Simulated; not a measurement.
**Field gradients of Na₂TiO₃ from run to run**

Cell of run 1: a computed structure from the Materials Project (it need not be an observed phase), taken as it stands.

Space group C2/c (No. 15); a = 5.3052, b = 9.1938, c = 10.8426 Å, β = 99.64°.

| site | Wyckoff | site symmetry | x | y | z |
| --- | --- | --- | --- | --- | --- |
| Na1 | 8f | 1 | 0.2357 | 0.0790 | 0.4995 |
| Na2 | 4c | -1 | 0.2500 | 0.2500 | 0.0000 |
| Na3 | 4e | 2 | 0.5000 | 0.4159 | 0.2500 |
| Ti9 | 4e | 2 | 0.5000 | 0.2491 | 0.7500 |
| Ti10 | 4e | 2 | 0.5000 | 0.0830 | 0.2500 |
| O13 | 8f | 1 | 0.1530 | 0.1030 | 0.1469 |
| O14 | 8f | 1 | 0.4112 | 0.0846 | 0.8523 |
| O15 | 8f | 1 | 0.3463 | 0.2274 | 0.3519 |

One atom of each set is listed; the run and its k-mesh use a cell of 24 atoms with edges of 5.31, 5.31, 10.84 Å.

All runs are DFT with the program (plane waves and PAW, scalar-relativistic unless spin–orbit coupling is named, Γ-centred meshes, Fermi–Dirac smearing where given) in this cell.

Run 1: PBE, atoms as given; 420 eV, 5×5×2 k-points, smearing 0.02 eV.
Run 2: r2SCAN, atoms as given; 500 eV, 5×5×2 k-points, smearing 0.02 eV.
Run 3: PBEsol, atoms as given; 420 eV, 5×5×2 k-points, smearing 0.02 eV.

| run | Na1 V_zz (η) | Na2 V_zz (η) | O13 V_zz (η) | O14 V_zz (η) | O15 V_zz (η) |
| --- | --- | --- | --- | --- | --- |
| 1 | -1.52 (0.51) | -2.29 (0.24) | -1.06 (0.20) | -0.97 (0.17) | -0.98 (0.05) |

The results of the other runs, out of order. V_zz in 10²¹ V/m²; 5 of the 8 sets of like atoms are followed.

```csv
result,Na1 V_zz (η),Na2 V_zz (η),O13 V_zz (η),O14 V_zz (η),O15 V_zz (η)
A,-1.44 (0.50),-2.18 (0.24),-0.94 (0.23),-0.84 (0.22),-0.86 (0.06)
B,-1.55 (0.52),-2.35 (0.23),-1.28 (0.07),-1.20 (0.20),-1.20 (0.15)
```

**Question.** Which result belongs to which run?

**Answer.** A is run 3, B is run 2.

Timing: 3 timed runs behind this (inputs of 24 atoms) took 52 s to 1.7 min of wall time each, on one thread of Arm Neoverse V1. Launch command: `dft run input.yaml --threads 1 --pin off --max-ram 2560MiB --backend cpu --events-out ev --progress --plain --runs-dir out`. The hosts were shared with other jobs. The program was a development build.
